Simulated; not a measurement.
This script makes an equation of state with a fit of YMg, space group R-3m with the program through its Python package.

`eos_ymg.py`:
```python
"""Energy against volume for YMg, with a fit."""

import dft
import numpy as np
from pymatgen.analysis.eos import EOS

VECTORS = np.array([
    [1.73343, 1.0008, 5.54235],
    [-1.73343, 1.0008, 5.54235],
    [0.0, -2.00159, 5.54235],
])
SITES = [
    ("Y", (0.5, 0.5, 0.5)),
    ("Mg", (0.0, 0.0, 0.0)),
]


def on_lattice(cell):
    crystal = dft.Crystal(lattice=dft.Lattice.of(cell))
    for symbol, position in SITES:
        crystal = crystal.atom(symbol, position)
    return crystal


def main() -> None:
    # uniform scaling of the cell
    volumes, energies = [], []
    for scale in np.linspace(0.94, 1.06, 7):
        cell = VECTORS * scale ** (1 / 3)
        base = (
            on_lattice(cell).calculation()
            .functional(dft.Functional.PBESOL)
            .pseudopotentials("paw")
            .basis(450)
            .occupations(dft.OccupationsMethod.FERMI_DIRAC)
            .scf(tolerance=1e-10)
            .kpoints(10, 10, 10)
        )
        data = base.run(threads=1).report
        volumes.append(abs(np.linalg.det(cell)) / len(SITES))
        energies.append(data["free_energy_ev"] / len(SITES))
        print(f"V = {volumes[-1]:8.4f} A^3/atom  F = {energies[-1]:.5f} eV/atom")

    for form in ["murnaghan"]:
        fit = EOS(eos_name=form).fit(volumes, energies)
        print(f"{form:18s} V0 {fit.v0:8.4f} A^3/atom  B0 {fit.b0_GPa:7.1f} GPa  B1 {fit.b1:5.2f}")


if __name__ == "__main__":
    main()
```

From its runs, with one value withheld:

| V (Å³/atom) | F less the lowest row shown (meV/atom) |
| --- | --- |
| 27.114 | 1.61 |
| 27.691 | 0.00 |
| 28.268 | 1.19 |
| 28.845 | 4.95 |
| 29.422 | 11.07 |
| 29.999 | 19.36 |
| 30.575 | ? |

What is the missing energy at 30.575 Å³ an atom?

A third-order Birch-Murnaghan fit, E = E0 + (9 V0 B0 / 16) [(t - 1)³ B' + (t - 1)² (6 - 4t)] with t = (V0/V)^(2/3), through the 6 rows shown gives V0 = 27.726 Å³, B0 = 37.2 GPa, B' = 3.19 and E0 = -0.01 meV. At V = 30.575 Å³, t = 0.93687, and the fit extrapolates to 29.62 meV. The run gave 29.62 meV, a miss of 0.00 meV.

What to keep in mind:
- Shape and fractional positions are held along the curve, so the bulk modulus is an upper value where they are free to relax.
- The mesh is modest for a metal, so energies can be off by several to tens of meV an atom and pressures by half a GPa or more; differences at equal mesh fare better.
- The structure comes from a database of computed cells and needn't be a stable or known phase.
- Run time: 30 s on 1 thread of Arm Neoverse V2, with other jobs on the host, peak memory 0.52 GiB.
